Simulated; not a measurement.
CaP₂H₂O₇, one structure, two calculations

Cell: a structure deposited in the COD, its atoms then relaxed with PBE in this cell.

Space group C2/c (No. 15); a = 7.3276, b = 8.1282, c = 9.7632 Å, β = 101.24°.

| site | Wyckoff | site symmetry | x | y | z |
| --- | --- | --- | --- | --- | --- |
| Ca | 4a | -1 | 0.0000 | 0.0000 | 0.0000 |
| H | 8f | 1 | 0.2879 | 0.2054 | 0.3484 |
| P | 8f | 1 | 0.6647 | 0.8862 | 0.1889 |
| O11 | 8f | 1 | 0.7570 | 0.0247 | 0.1236 |
| O15 | 8f | 1 | 0.8087 | 0.8267 | 0.3249 |
| O19 | 8f | 1 | 0.5909 | 0.7425 | 0.0999 |
| O23 | 4e | 2 | 0.5000 | 0.9771 | 0.2500 |

One atom of each set is listed; the run and its k-mesh use a cell of 24 atoms with edges of 5.47, 5.47, 9.76 Å.

First run. Computed with an electronic-structure code: DFT, PBE, plane waves and PAW, scalar-relativistic, 420 eV cutoff, Γ-centred 5×5×3 k-points, Fermi–Dirac smearing 0.02 eV.

```tsv
site	V_zz (10²¹ V/m²)	η
Ca	-3.31	0.96
H	2.09	0.13
P	-5.44	0.80
O11	8.68	0.39
O15	10.75	0.98
O19	8.46	0.04
O23	12.69	0.54
```

Second run. The same atoms and settings, except that the gradients are read without the response of the frozen cores to their surroundings (frozen_core: stored), which the first run includes.

(1) What does the second run give?

Results:

(1) 

```tsv
site	V_zz	η	change of V_zz
Ca	-3.30	0.96	+0.01
H	2.09	0.13	0.00
P	-5.65	0.78	-0.21
O11	8.96	0.39	+0.28
O15	11.05	0.98	+0.30
O19	8.76	0.04	+0.30
O23	13.05	0.54	+0.36
```

The largest change of V_zz is on O23, from 12.69 to 13.05. In per cent, |V_zz| changes by 0 on Ca, 0 on H, +4 on P, +3 on O (all sites that start above 0.5).

The entry's hydrogen positions were far off; the other atoms hardly move on relaxation.

Cost: of two timed runs behind this (inputs of 24 atoms), the shorter took 35 s of wall time and the longer 2.9 min, on one thread of Intel Xeon 6975P-C (Granite Rapids). Launch command: `dft run input.yaml --threads 1 --pin off --max-ram 3072MiB --backend cpu --events-out ev --progress --plain --runs-dir out`. The hosts were shared, so the times are rough. The program was a development build.
